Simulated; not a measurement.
# 128-atom supercell of zincblende ZnS

Wanted: energy, pressure and frontier levels of the defect-free cell (PBEsol, HSE06 and r²SCAN).

Method: density functional theory, PAW datasets, plane waves.

### 1 Starting point

128 atoms (64 Zn, 64 S); a = 15.150 Å, b = 15.150 Å, c = 15.150 Å, α = 60.00°, β = 60.00°, γ = 60.00°.

The runs, in order: (2) PBEsol single point at the Γ point alone, on 1 × data-centre GPU with 8 threads; (3) HSE06 single point at the Γ point alone, on 1 × data-centre GPU with 8 threads; (4) r²SCAN single point at the Γ point alone, on 1 × data-centre GPU with 8 threads.

### 2 Single point with PBEsol

The input, in.yaml:

```yaml
crystal:
  lattice:
    - [0.000000, 10.712536, 10.712536]
    - [10.712536, 0.000000, 10.712536]
    - [10.712536, 10.712536, 0.000000]
  atoms:
    - { symbol: Zn, position: [0.000000, 0.000000, 0.000000] }
    - { symbol: Zn, position: [0.500000, 0.000000, 0.000000] }
    - { symbol: Zn, position: [0.000000, 0.500000, 0.000000] }
    - { symbol: Zn, position: [0.000000, 0.000000, 0.500000] }
    - { symbol: Zn, position: [0.250000, 0.250000, 0.250000] }
    - { symbol: Zn, position: [0.500000, 0.500000, 0.000000] }
    - { symbol: Zn, position: [0.500000, 0.000000, 0.500000] }
    - { symbol: Zn, position: [0.750000, 0.250000, 0.250000] }
    - { symbol: Zn, position: [0.000000, 0.500000, 0.500000] }
    - { symbol: Zn, position: [0.250000, 0.750000, 0.250000] }
    - { symbol: Zn, position: [0.250000, 0.250000, 0.750000] }
    - { symbol: Zn, position: [0.500000, 0.500000, 0.500000] }
    - { symbol: Zn, position: [0.750000, 0.750000, 0.250000] }
    - { symbol: Zn, position: [0.750000, 0.250000, 0.750000] }
    - { symbol: Zn, position: [0.250000, 0.750000, 0.750000] }
    - { symbol: Zn, position: [0.750000, 0.750000, 0.750000] }
    - { symbol: Zn, position: [0.000000, 0.000000, 0.250000] }
    - { symbol: Zn, position: [0.250000, 0.250000, 0.000000] }
    - { symbol: Zn, position: [0.500000, 0.000000, 0.250000] }
    - { symbol: Zn, position: [0.750000, 0.250000, 0.000000] }
    - { symbol: Zn, position: [0.000000, 0.500000, 0.250000] }
    - { symbol: Zn, position: [0.250000, 0.750000, 0.000000] }
    - { symbol: Zn, position: [0.000000, 0.000000, 0.750000] }
    - { symbol: Zn, position: [0.250000, 0.250000, 0.500000] }
    - { symbol: Zn, position: [0.500000, 0.500000, 0.250000] }
    - { symbol: Zn, position: [0.750000, 0.750000, 0.000000] }
    - { symbol: Zn, position: [0.500000, 0.000000, 0.750000] }
    - { symbol: Zn, position: [0.750000, 0.250000, 0.500000] }
    - { symbol: Zn, position: [0.000000, 0.500000, 0.750000] }
    - { symbol: Zn, position: [0.250000, 0.750000, 0.500000] }
    - { symbol: Zn, position: [0.500000, 0.500000, 0.750000] }
    - { symbol: Zn, position: [0.750000, 0.750000, 0.500000] }
    - { symbol: Zn, position: [0.000000, 0.250000, 0.000000] }
    - { symbol: Zn, position: [0.250000, 0.000000, 0.250000] }
    - { symbol: Zn, position: [0.500000, 0.250000, 0.000000] }
    - { symbol: Zn, position: [0.750000, 0.000000, 0.250000] }
    - { symbol: Zn, position: [0.000000, 0.750000, 0.000000] }
    - { symbol: Zn, position: [0.000000, 0.250000, 0.500000] }
    - { symbol: Zn, position: [0.250000, 0.500000, 0.250000] }
    - { symbol: Zn, position: [0.500000, 0.750000, 0.000000] }
    - { symbol: Zn, position: [0.250000, 0.000000, 0.750000] }
    - { symbol: Zn, position: [0.500000, 0.250000, 0.500000] }
    - { symbol: Zn, position: [0.750000, 0.500000, 0.250000] }
    - { symbol: Zn, position: [0.750000, 0.000000, 0.750000] }
    - { symbol: Zn, position: [0.000000, 0.750000, 0.500000] }
    - { symbol: Zn, position: [0.250000, 0.500000, 0.750000] }
    - { symbol: Zn, position: [0.500000, 0.750000, 0.500000] }
    - { symbol: Zn, position: [0.750000, 0.500000, 0.750000] }
    - { symbol: Zn, position: [0.250000, 0.000000, 0.000000] }
    - { symbol: Zn, position: [0.750000, 0.000000, 0.000000] }
    - { symbol: Zn, position: [0.000000, 0.250000, 0.250000] }
    - { symbol: Zn, position: [0.250000, 0.500000, 0.000000] }
    - { symbol: Zn, position: [0.250000, 0.000000, 0.500000] }
    - { symbol: Zn, position: [0.500000, 0.250000, 0.250000] }
    - { symbol: Zn, position: [0.750000, 0.500000, 0.000000] }
    - { symbol: Zn, position: [0.750000, 0.000000, 0.500000] }
    - { symbol: Zn, position: [0.000000, 0.750000, 0.250000] }
    - { symbol: Zn, position: [0.000000, 0.250000, 0.750000] }
    - { symbol: Zn, position: [0.250000, 0.500000, 0.500000] }
    - { symbol: Zn, position: [0.500000, 0.750000, 0.250000] }
    - { symbol: Zn, position: [0.500000, 0.250000, 0.750000] }
    - { symbol: Zn, position: [0.750000, 0.500000, 0.500000] }
    - { symbol: Zn, position: [0.000000, 0.750000, 0.750000] }
    - { symbol: Zn, position: [0.500000, 0.750000, 0.750000] }
    - { symbol: S, position: [0.062500, 0.062500, 0.062500] }
    - { symbol: S, position: [0.562500, 0.062500, 0.062500] }
    - { symbol: S, position: [0.062500, 0.562500, 0.062500] }
    - { symbol: S, position: [0.062500, 0.062500, 0.562500] }
    - { symbol: S, position: [0.312500, 0.312500, 0.312500] }
    - { symbol: S, position: [0.562500, 0.562500, 0.062500] }
    - { symbol: S, position: [0.562500, 0.062500, 0.562500] }
    - { symbol: S, position: [0.812500, 0.312500, 0.312500] }
    - { symbol: S, position: [0.062500, 0.562500, 0.562500] }
    - { symbol: S, position: [0.312500, 0.812500, 0.312500] }
    - { symbol: S, position: [0.312500, 0.312500, 0.812500] }
    - { symbol: S, position: [0.562500, 0.562500, 0.562500] }
    - { symbol: S, position: [0.812500, 0.812500, 0.312500] }
    - { symbol: S, position: [0.812500, 0.312500, 0.812500] }
    - { symbol: S, position: [0.312500, 0.812500, 0.812500] }
    - { symbol: S, position: [0.812500, 0.812500, 0.812500] }
    - { symbol: S, position: [0.062500, 0.062500, 0.312500] }
    - { symbol: S, position: [0.312500, 0.312500, 0.062500] }
    - { symbol: S, position: [0.562500, 0.062500, 0.312500] }
    - { symbol: S, position: [0.812500, 0.312500, 0.062500] }
    - { symbol: S, position: [0.062500, 0.562500, 0.312500] }
    - { symbol: S, position: [0.312500, 0.812500, 0.062500] }
    - { symbol: S, position: [0.062500, 0.062500, 0.812500] }
    - { symbol: S, position: [0.312500, 0.312500, 0.562500] }
    - { symbol: S, position: [0.562500, 0.562500, 0.312500] }
    - { symbol: S, position: [0.812500, 0.812500, 0.062500] }
    - { symbol: S, position: [0.562500, 0.062500, 0.812500] }
    - { symbol: S, position: [0.812500, 0.312500, 0.562500] }
    - { symbol: S, position: [0.062500, 0.562500, 0.812500] }
    - { symbol: S, position: [0.312500, 0.812500, 0.562500] }
    - { symbol: S, position: [0.562500, 0.562500, 0.812500] }
    - { symbol: S, position: [0.812500, 0.812500, 0.562500] }
    - { symbol: S, position: [0.062500, 0.312500, 0.062500] }
    - { symbol: S, position: [0.312500, 0.062500, 0.312500] }
    - { symbol: S, position: [0.562500, 0.312500, 0.062500] }
    - { symbol: S, position: [0.812500, 0.062500, 0.312500] }
    - { symbol: S, position: [0.062500, 0.812500, 0.062500] }
    - { symbol: S, position: [0.062500, 0.312500, 0.562500] }
    - { symbol: S, position: [0.312500, 0.562500, 0.312500] }
    - { symbol: S, position: [0.562500, 0.812500, 0.062500] }
    - { symbol: S, position: [0.312500, 0.062500, 0.812500] }
    - { symbol: S, position: [0.562500, 0.312500, 0.562500] }
    - { symbol: S, position: [0.812500, 0.562500, 0.312500] }
    - { symbol: S, position: [0.812500, 0.062500, 0.812500] }
    - { symbol: S, position: [0.062500, 0.812500, 0.562500] }
    - { symbol: S, position: [0.312500, 0.562500, 0.812500] }
    - { symbol: S, position: [0.562500, 0.812500, 0.562500] }
    - { symbol: S, position: [0.812500, 0.562500, 0.812500] }
    - { symbol: S, position: [0.312500, 0.062500, 0.062500] }
    - { symbol: S, position: [0.812500, 0.062500, 0.062500] }
    - { symbol: S, position: [0.062500, 0.312500, 0.312500] }
    - { symbol: S, position: [0.312500, 0.562500, 0.062500] }
    - { symbol: S, position: [0.312500, 0.062500, 0.562500] }
    - { symbol: S, position: [0.562500, 0.312500, 0.312500] }
    - { symbol: S, position: [0.812500, 0.562500, 0.062500] }
    - { symbol: S, position: [0.812500, 0.062500, 0.562500] }
    - { symbol: S, position: [0.062500, 0.812500, 0.312500] }
    - { symbol: S, position: [0.062500, 0.312500, 0.812500] }
    - { symbol: S, position: [0.312500, 0.562500, 0.562500] }
    - { symbol: S, position: [0.562500, 0.812500, 0.312500] }
    - { symbol: S, position: [0.562500, 0.312500, 0.812500] }
    - { symbol: S, position: [0.812500, 0.562500, 0.562500] }
    - { symbol: S, position: [0.062500, 0.812500, 0.812500] }
    - { symbol: S, position: [0.562500, 0.812500, 0.812500] }
kpoints:
  mp_grid: { grid: [1, 1, 1] }
hamiltonian:
  xc: pbesol
scf:
  occupations: { method: fermi_dirac, width: 0.01 }
output:
  forces: true
  eigenvalues: true
  stress: true
  populations: true
  eigenstates: { kpoints: [[0, 0, 0]], e_range: [-6.0, 6.0], localisation: true }
```

### 3 Single point with HSE06

in.yaml: that of step 2 with these lines changed.

```diff
@@ -137,3 +137,3 @@
 hamiltonian:
-  xc: pbesol
+  xc: hse06
 scf:
@@ -143,3 +143,2 @@
   eigenvalues: true
-  stress: true
   populations: true
```

### 4 Single point with r²SCAN

in.yaml: that of step 3 with these lines changed.

```diff
@@ -137,3 +137,3 @@
 hamiltonian:
-  xc: hse06
+  xc: r2scan
 scf:
```

Before running it: what results should come out? Wanted: for each run, top filled to lowest empty; energy; pressure.

The runs gave:

| level | time | top filled to lowest empty (eV) | energy (eV/atom) | pressure (GPa) |
| --- | --- | --- | --- | --- |
| PBEsol | 7.8 s (GPU) | 2.07 | -2083.6938 | 0.36 |
| HSE06 | 2.4 min (GPU) | 3.48 | -2111.6753 | - |
| r²SCAN | 11 s (GPU) | 2.78 | -2116.7018 | - |

**Reading.** At the same k points, PBEsol gives a spacing 1.41 eV smaller and r²SCAN gives a spacing 0.70 eV smaller than the 3.48 eV of HSE06. Measured gap of Zn64S64: 3.85 eV (direct; 19 K; quoted in “Electronic, vibrational, and thermodynamic properties of ZnS (zincblende and rocksalt structure)”, 2009, arxiv:0911.5022). PBEsol gives 2.07 eV (-46.1 %). Other levels miss it by -10 % (HSE06), -28 % (r²SCAN). The calculated gaps hold no lattice vibrations or excitons. The price of HSE06 is about 19 times the time of PBEsol here. With one k point the spacing samples only the states that fold onto it, so it can exceed the gap over the zone.

**Sources of the measured values.**

“Electronic, vibrational, and thermodynamic properties of ZnS (zincblende and rocksalt structure)”, 2009, arxiv:0911.5022 quotes, for a bulk crystal of Zn64S64 at 19 K: band gap 3.85 eV (direct).
